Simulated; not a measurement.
Here is a calculation.

input.yaml

```yaml
crystal:
  lattice:
    - [3.20775807, 0.0, 0.0]
    - [0.0, 3.20775807, 0.0]
    - [0.0, 0.0, 3.20775807]
  atoms:
    - { symbol: Au, position: [0.0, 0.0, 0.0] }
    - { symbol: Mn, position: [0.5, 0.5, 0.5], spin: 4.0 }
kpoints:
  mp_grid: { grid: [8, 8, 8] }
  band_path:
    path:
      - [0.0, 0.0, 0.0]
      - [0.0, 0.5, 0.0]
      - [0.5, 0.5, 0.0]
      - [0.0, 0.0, 0.0]
      - [0.5, 0.5, 0.5]
      - [0.0, 0.5, 0.0]
    npoints: 6
scf:
  occupations: { method: fermi_dirac, width: 0.05 }
hamiltonian:
  xc: pbesol
  pseudopotentials: { kind: all_electron, datasets: crystal }
magnetization:
  spin_polarized: true
output:
  forces: true
  stress: true
  eigenvalues: true
  elf: true
  volumetric_format: npy
```

Potentials or basis: all-electron PAW datasets made for the crystal.

The run is started by

```console
$ dft run input.yaml --threads 2 --pin off --max-ram 6144MiB --backend cpu --events-out ev --progress --plain --runs-dir out
```

Task: Predict the site moments.

Result: Au +0.08; Mn +3.88 μB.

Task: What does it give for the absolute moment?

Result: 4.21 μB per cell.

Task: What does it give for the band gap along the path?

Result: None (metal or under the smearing width).

Task: What does it give for the net moment?

Result: 4.06 μB per cell.

Levels at the corners of the path, in eV from the Fermi level:
Spin up:
| point | band 16 | band 17 | band 18 | band 19 | band 20 | band 21 | band 22 | band 23 |
| --- | --- | --- | --- | --- | --- | --- | --- | --- |
| Γ | -2.36 | -1.47 | -1.47 | -1.47 | 6.11 | 6.11 | 6.11 | 11.45 |
| X | -2.66 | -2.66 | -2.19 | -2.15 | -1.27 | 12.02 | 12.02 | 12.10 |
| M | -1.89 | -1.23 | -1.23 | -0.98 | -0.98 | 2.44 | 5.02 | 12.72 |
| Γ | -2.36 | -1.47 | -1.47 | -1.47 | 6.11 | 6.11 | 6.11 | 11.45 |
| R | -2.98 | -1.87 | -1.87 | 3.14 | 5.41 | 5.45 | 5.45 | 5.45 |
| X | -2.66 | -2.66 | -2.19 | -2.15 | -1.27 | 12.02 | 12.02 | 12.10 |
Spin down:
```
point  band 11  band 12  band 13  band 14  band 15  band 16  band 17  band 18  band 19  band 20
    Γ    -5.94    -3.95    -3.95    -3.95     0.84     0.84     1.85     1.85     1.85     6.62
    X    -4.49    -4.49    -4.01    -3.68    -2.09    -0.01     0.57     0.57     1.42     2.39
    M    -4.76    -4.76    -2.97    -1.49    -0.58    -0.58     1.16     1.89     1.89     2.16
    Γ    -5.94    -3.95    -3.95    -3.95     0.84     0.84     1.85     1.85     1.85     6.62
    R    -5.66    -2.92    -2.92    -1.25    -1.25    -1.25     2.19     2.19     3.11     6.86
    X    -4.49    -4.49    -4.01    -3.68    -2.09    -0.01     0.57     0.57     1.42     2.39
```

Caveat: spin-orbit coupling is left out, which moves the levels of the heavy elements.

The PBEsol band structure behind this (2 atoms in its input) needed 15 s of wall time on 2 threads of Arm Neoverse V1, with a peak memory of 0.79 GiB. The host was shared, and the program was a development build.
